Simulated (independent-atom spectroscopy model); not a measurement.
Simulated ion backscattering from a thin film (Rutherford cross sections with L'Ecuyer screening, mean atomic weights, no energy loss or resonances); ideal resolution, and atoms about as light as the ion give no peak. Conditions: 2 MeV ⁷Li ions, scattering angle 170°.

Problem. Which composition gives this spectrum?

```
energy (keV)  relative intensity
        1410                78.8
        1443                22.1
        1736               100.0
```

In this model the signal per atom, relative to the largest, is 0.197 for the peak at 1410, 0.221 for the peak at 1443, 1.00 for the peak at 1736.

A. RbAuBr₃
B. RbAuBr₄
C. Rb₃Au₃Br₈
D. Rb₂Au₂Br₃

Solution. B. Assignments: 1410 Br, 1443 Rb, 1736 Au. Intensity over signal per atom gives Br 78.8/0.197 ≈ 400, Rb 22.1/0.221 ≈ 100, Au 100.0/1.00 ≈ 100, in the ratio 4 : 1 : 1.
